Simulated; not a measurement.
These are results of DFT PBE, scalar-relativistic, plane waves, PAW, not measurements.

Structure of YSi₂Ni₂:

```xyz
5
Lattice="-1.9850 1.9850 4.7745 1.9850 -1.9850 4.7745 1.9850 1.9850 -4.7745" Properties=species:S:1:pos:R:3 pbc="T T T"
Y     0.0000    0.0000    0.0000
Si    0.0000    0.0000    3.5613
Si    0.0000    0.0000    5.9877
Ni    0.0000    1.9850    2.3873
Ni    1.9850    0.0000    2.3873
```

Cutoff 420 eV; k points 12×12×12 on the computed 5-atom cell (Γ-centred); Gaussian smearing, width 0.10 eV; no spin polarisation.

Levels along Γ–X–P–N–Γ–M–S | S0–Γ | X–R | G–M, in eV from the Fermi level, sorted by energy at each point. Points in fractions of the primitive reciprocal vectors: Γ (0.000 0.000 0.000), X (0.000 0.000 0.500), P (0.250 0.250 0.250), N (0.000 0.500 0.000), M (0.500 0.500 -0.500), S (0.293 0.707 -0.293), S0 (-0.293 0.293 0.293), R (-0.086 0.086 0.500), G (0.500 0.500 -0.086).
| point | k (1/Å, with 2π) | band 25 | band 26 | band 27 | band 28 | band 29 | band 30 | band 31 |
| --- | --- | --- | --- | --- | --- | --- | --- | --- |
| Γ | 0.000 | -1.23 | -1.23 | -0.80 | -0.46 | 1.81 | 1.81 | 3.01 |
| - | 0.160 | -1.41 | -1.25 | -0.63 | -0.54 | 1.17 | 2.05 | 3.42 |
| - | 0.320 | -1.55 | -1.32 | -0.69 | -0.49 | 0.42 | 2.68 | 3.75 |
| - | 0.480 | -1.61 | -1.43 | -0.84 | -0.43 | 0.03 | 3.48 | 3.74 |
| - | 0.639 | -1.64 | -1.51 | -1.00 | -0.41 | -0.07 | 3.74 | 3.95 |
| - | 0.799 | -1.63 | -1.43 | -1.16 | -0.41 | -0.18 | 3.13 | 3.79 |
| - | 0.959 | -1.60 | -1.35 | -1.35 | -0.41 | -0.39 | 3.39 | 3.40 |
| X | 1.119 | -1.60 | -1.50 | -1.32 | -0.49 | -0.41 | 3.23 | 4.14 |
| - | 1.166 | -1.60 | -1.50 | -1.32 | -0.49 | -0.41 | 3.16 | 4.16 |
| - | 1.213 | -1.60 | -1.50 | -1.33 | -0.49 | -0.41 | 3.01 | 4.22 |
| - | 1.260 | -1.60 | -1.50 | -1.35 | -0.48 | -0.42 | 2.84 | 4.31 |
| - | 1.307 | -1.60 | -1.49 | -1.38 | -0.47 | -0.42 | 2.69 | 4.38 |
| - | 1.354 | -1.60 | -1.48 | -1.40 | -0.46 | -0.43 | 2.57 | 4.38 |
| - | 1.401 | -1.61 | -1.46 | -1.42 | -0.45 | -0.43 | 2.50 | 4.38 |
| P | 1.448 | -1.61 | -1.44 | -1.44 | -0.44 | -0.44 | 2.47 | 4.38 |
| - | 1.561 | -1.67 | -1.40 | -1.31 | -0.41 | -0.40 | 2.48 | 4.19 |
| - | 1.674 | -1.74 | -1.35 | -1.07 | -0.29 | -0.25 | 2.45 | 4.10 |
| - | 1.787 | -1.78 | -1.32 | -0.82 | -0.05 | 0.02 | 2.29 | 4.07 |
| - | 1.900 | -1.82 | -1.32 | -0.58 | 0.35 | 0.39 | 2.10 | 3.77 |
| - | 2.013 | -1.82 | -1.32 | -0.39 | 0.82 | 0.87 | 2.01 | 3.35 |
| - | 2.126 | -1.75 | -1.33 | -0.25 | 1.26 | 1.26 | 2.18 | 2.84 |
| N | 2.240 | -1.72 | -1.34 | -0.21 | 1.36 | 1.50 | 2.46 | 2.57 |
| - | 2.362 | -1.71 | -1.32 | -0.18 | 0.77 | 1.87 | 2.07 | 3.21 |
| - | 2.484 | -1.69 | -1.29 | -0.10 | 0.18 | 1.32 | 2.55 | 2.89 |
| - | 2.607 | -1.65 | -1.25 | -0.26 | -0.03 | 0.93 | 2.29 | 3.07 |
| - | 2.729 | -1.57 | -1.29 | -0.49 | -0.15 | 0.89 | 1.94 | 3.45 |
| - | 2.852 | -1.46 | -1.34 | -0.52 | -0.42 | 1.17 | 1.77 | 3.84 |
| - | 2.974 | -1.31 | -1.28 | -0.67 | -0.48 | 1.56 | 1.77 | 3.34 |
| Γ | 3.096 | -1.23 | -1.23 | -0.80 | -0.46 | 1.81 | 1.81 | 3.01 |
| - | 3.191 | -1.22 | -1.22 | -0.80 | -0.38 | 1.85 | 1.85 | 3.00 |
| - | 3.284 | -1.17 | -1.17 | -0.80 | -0.20 | 2.00 | 2.00 | 2.98 |
| - | 3.378 | -1.10 | -1.02 | -0.80 | 0.02 | 2.21 | 2.21 | 2.95 |
| - | 3.473 | -1.02 | -0.80 | -0.64 | 0.21 | 2.46 | 2.46 | 2.91 |
| - | 3.567 | -0.94 | -0.80 | -0.20 | 0.36 | 2.71 | 2.71 | 2.88 |
| - | 3.660 | -0.89 | -0.80 | 0.21 | 0.45 | 2.85 | 2.88 | 2.88 |
| M | 3.755 | -0.87 | -0.80 | 0.39 | 0.48 | 2.84 | 2.94 | 2.94 |
| - | 3.848 | -1.01 | -0.64 | 0.45 | 0.60 | 2.75 | 2.80 | 2.95 |
| - | 3.942 | -1.18 | -0.47 | 0.55 | 0.90 | 2.35 | 2.72 | 2.98 |
| - | 4.035 | -1.33 | -0.33 | 0.68 | 1.18 | 1.87 | 2.55 | 2.69 |
| - | 4.128 | -1.48 | -0.24 | 0.78 | 1.28 | 1.40 | 2.37 | 2.79 |
| - | 4.222 | -1.63 | -0.21 | 0.57 | 0.95 | 1.43 | 2.60 | 3.02 |
| - | 4.316 | -1.78 | -0.20 | 0.20 | 0.53 | 1.75 | 2.84 | 3.02 |
| S | 4.409 | -1.92 | -0.19 | -0.12 | 0.15 | 2.14 | 2.40 | 3.37 |
| S0 | 4.409 | -1.92 | -0.19 | -0.12 | 0.15 | 2.14 | 2.40 | 3.37 |
| - | 4.542 | -1.96 | -0.45 | -0.33 | -0.14 | 1.75 | 2.72 | 3.20 |
| - | 4.674 | -1.91 | -0.75 | -0.65 | -0.02 | 1.14 | 3.05 | 3.17 |
| - | 4.807 | -1.77 | -1.09 | -0.75 | 0.20 | 0.59 | 2.65 | 3.27 |
| - | 4.939 | -1.62 | -1.36 | -0.76 | 0.10 | 0.53 | 2.12 | 3.50 |
| - | 5.072 | -1.51 | -1.42 | -0.66 | -0.31 | 0.96 | 1.80 | 3.84 |
| - | 5.205 | -1.34 | -1.30 | -0.64 | -0.52 | 1.48 | 1.75 | 3.45 |
| Γ | 5.337 | -1.23 | -1.23 | -0.80 | -0.46 | 1.81 | 1.81 | 3.01 |
| X | 5.337 | -1.60 | -1.50 | -1.32 | -0.49 | -0.41 | 3.23 | 4.14 |
| - | 5.365 | -1.61 | -1.50 | -1.30 | -0.49 | -0.41 | 3.23 | 4.14 |
| - | 5.392 | -1.62 | -1.49 | -1.26 | -0.49 | -0.40 | 3.22 | 4.11 |
| - | 5.420 | -1.62 | -1.47 | -1.20 | -0.49 | -0.38 | 3.20 | 4.08 |
| - | 5.448 | -1.62 | -1.44 | -1.12 | -0.49 | -0.35 | 3.18 | 4.03 |
| - | 5.475 | -1.63 | -1.41 | -1.05 | -0.49 | -0.31 | 3.16 | 3.98 |
| - | 5.503 | -1.63 | -1.37 | -0.97 | -0.49 | -0.27 | 3.13 | 3.92 |
| R | 5.531 | -1.63 | -1.32 | -0.88 | -0.49 | -0.21 | 3.11 | 3.86 |
| G | 5.531 | -1.63 | -1.32 | -0.88 | -0.49 | -0.21 | 3.11 | 3.86 |
| - | 5.663 | -1.63 | -0.98 | -0.49 | -0.42 | 0.18 | 2.96 | 3.48 |
| - | 5.795 | -1.64 | -0.50 | -0.49 | 0.10 | 0.82 | 2.85 | 2.86 |
| - | 5.927 | -1.63 | -0.49 | 0.10 | 0.70 | 1.70 | 2.26 | 2.61 |
| - | 6.060 | -1.56 | -0.50 | 0.71 | 1.34 | 1.81 | 1.93 | 2.76 |
| - | 6.192 | -1.39 | -0.53 | 0.84 | 1.24 | 2.02 | 2.02 | 2.82 |
| - | 6.324 | -1.06 | -0.62 | 0.55 | 0.69 | 2.64 | 2.65 | 2.90 |
| M | 6.456 | -0.87 | -0.80 | 0.39 | 0.48 | 2.84 | 2.94 | 2.94 |

Spin polarisation was left out, and a magnetic state may lie lower.

A ferromagnetic start lost its moments in a first run, so spin was left out; other magnetic orders weren't tried.

Cost: a run of the PBE single point behind this (5 atoms in its input) took 2.9 min (wall time) on one thread of Arm Neoverse V1. Command: `dft run input.yaml --threads 1 --pin off --max-ram 2560MiB --backend cpu --events-out ev --progress --plain --runs-dir out`. The host was shared, so the time is rough. The program was a development build.
